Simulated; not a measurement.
# Cu2S: which structure is lowest, part 2 of 3

Aim: relax 2 candidate structures of Cu2S by the same steps and rank them by energy.

DFT PBE, scalar-relativistic, plane waves, PAW. Earlier steps stand in the parts before.

## (4) Variant: xc r2scan, ecutwfc left out

input.yaml

```yaml
crystal:
  lattice:
    - [0.0, 2.7886739667, 2.7886739667]
    - [2.7886739667, 0.0, 2.7886739667]
    - [2.7886739667, 2.7886739667, 0.0]
  atoms:
    - { symbol: Cu, position: [0.75, 0.75, 0.75] }
    - { symbol: Cu, position: [0.25, 0.25, 0.25] }
    - { symbol: S, position: [0.0, 0.0, 0.0] }
kpoints:
  mp_grid: { grid: [14, 14, 14] }
hamiltonian:
  xc: r2scan
scf:
  occupations: { method: gaussian, width: 0.1 }
output:
  forces: true
  eigenvalues: true
  stress: true
```

On the command line:

```console
dft run input.yaml --threads 1 --pin off --max-ram 2560MiB --backend cpu --events-out ev --progress --plain --runs-dir out
```

Log (excerpt; [...] marks lines left out):

```text
Warning: RAYON_NUM_THREADS=1 ignored (pool sized by the plan → 1); use --threads N
[...]
Pseudopotentials: kind: paw
Pseudopotential: Cu, paw, valence charge 19, recommended cutoff 500 eV (meta_gga), Cu.paw
Pseudopotential: S, paw, valence charge 6, recommended cutoff 500 eV (meta_gga), S.paw
Functional definition: r2SCAN
[...]
Crystal: 3 atoms, lattice volume = 43.373 Å³
[...]
Fermi energy:    12.703476 eV
[...]
--- Forces (eV/Å), atoms counted from 1 ---
  atom   1  Cu    -0.00000000     0.00000000    -0.00000000
  atom   2  Cu     0.00000000     0.00000000    -0.00000000
  atom   3  S     -0.00000000     0.00000000     0.00000000
[...]
--- Stress (GPa, compression-positive) ---
       -2.661101       0.000000       0.000000
        0.000000      -2.661101      -0.000000
        0.000000       0.000000      -2.661101
  P = ⅓ Tr σ = -2.6611 GPa (-26.611 kbar)
--- Band table (eV; the first three rows and the last of 104) ---
[... band rows left out ...]
[...]
```

It took 18 s on 1 thread of Arm Neoverse V1, shared host; peak memory 0.51 GiB.

```csv
run,ending,energy change,pressure (GPa),gap (eV),force (eV/Å),cycles,time
step 3,converged,-,0.0,0.00,0.00,-,33 s
variant,converged,not comparable,-2.7,0.00,0.00,8,18 s
```

After a change of functional the difference of the totals has no physical meaning; the pressure goes from 0.0 to -2.7 GPa. The cutoff changed too.

## (5) Candidate B: structure listed in a database for this formula (P6_3/mmc, No. 194)

The structure is hexagonal, space group P6_3/mmc (No. 194). Conventional cell: a = 4.249 Å, b = 4.249 Å, c = 5.365 Å, α = 90.00°, β = 90.00°, γ = 120.00°. Cu (site symmetry -6m2) is surrounded by 5 Cu at 2.45 to 2.68 Å and 3 S at 2.45 Å. Around Cu (site symmetry -6m2) lie 5 S at 2.45 to 2.68 Å and 3 Cu at 2.45 Å. S (site symmetry -6m2) has 8 Cu at 2.45 to 2.68 Å as nearest neighbours.

```cif
data_structure
_symmetry_space_group_name_H-M 'P 1'
_symmetry_Int_Tables_number 1
_cell_length_a 4.2489
_cell_length_b 4.2489
_cell_length_c 5.3651
_cell_angle_alpha 90.000
_cell_angle_beta 90.000
_cell_angle_gamma 120.000
_cell_volume 83.88
loop_
_atom_site_label
_atom_site_type_symbol
_atom_site_fract_x
_atom_site_fract_y
_atom_site_fract_z
_atom_site_occupancy
Cu1 Cu 0.00000 0.00000 0.75000 1
Cu2 Cu 0.33333 0.66667 0.75000 1
Cu3 Cu 0.66667 0.33333 0.25000 1
Cu4 Cu 0.00000 0.00000 0.25000 1
S1 S 0.66667 0.33333 0.75000 1
S2 S 0.33333 0.66667 0.25000 1
```

## (6) A first look at the start (candidate B)

input.yaml

```yaml
crystal:
  lattice:
    - [4.2489421251, 0.0, 0.0]
    - [-2.1244710625, 3.6796918195, 0.0]
    - [0.0, 0.0, 5.365059]
  atoms:
    - { symbol: Cu, position: [0.0, 0.0, 0.75], spin: 1.0 }
    - { symbol: Cu, position: [0.33333333, 0.66666667, 0.75], spin: 1.0 }
    - { symbol: Cu, position: [0.66666667, 0.33333333, 0.25], spin: 1.0 }
    - { symbol: Cu, position: [0.0, 0.0, 0.25], spin: 1.0 }
    - { symbol: S, position: [0.66666667, 0.33333333, 0.75] }
    - { symbol: S, position: [0.33333333, 0.66666667, 0.25] }
basis:
  ecutwfc: 420
kpoints:
  mp_grid: { grid: [6, 6, 4] }
hamiltonian:
  xc: pbe
scf:
  occupations: { method: gaussian, width: 0.1 }
  lower_state_search: "off"
output:
  forces: true
  stress: true
  eigenvalues: true
  populations: true
magnetization:
  spin_polarized: true
```

On the command line:

```console
dft run input.yaml --threads 1 --pin off --max-ram 2560MiB --backend cpu --events-out ev --progress --plain --runs-dir out
```

Log (excerpt; [...] marks lines left out):

```text
[...]
SCF converged after 17 iterations
Magnetization: 0.0000 μB (44.0000 up, 44.0000 down)
Absolute magnetization: 0.0000 μB (∫|ρ↑−ρ↓|, with the PAW one-centre terms)
Spin contamination: 0.0000 ħ² per cell (⟨S²⟩ above its minimum at these occupations)
[...]
        0.000000       0.000000       0.932406
  P = ⅓ Tr σ = 1.3004 GPa (13.004 kbar)
--- Band table (eV; the first three rows and the last of 42) ---
[...]
--- Löwdin populations: 6 sites ---
  site symbol       q [e]    m [muB]
     0     Cu     18.5479    -0.0000
     1     Cu     18.4525    -0.0000
     2     Cu     18.4525    -0.0000
     3     Cu     18.5479    -0.0000
     4      S      6.7057     0.0000
     5      S      6.7057     0.0000
  spilling = 0.006676 (of n_electrons = 88.000000)
```

Wall time 26 s (1 thread of Arm Neoverse V1, shared host); peak memory 0.43 GiB.

Site by site:

```csv
atom,Löwdin electrons
Cu1,18.55
Cu2,18.45
Cu3,18.45
Cu4,18.55
S5,6.71
S6,6.71
```

The Löwdin counts miss 0.59 of the 88 electrons, which the atomic orbitals do not span, so they are no charges.

The probe gives pressure 1.3 GPa, largest force 0.00 eV/Å, gap on this mesh none (metal). The gap decides the next run's mesh: 12×12×8 points.

[end of part 2 of 3]
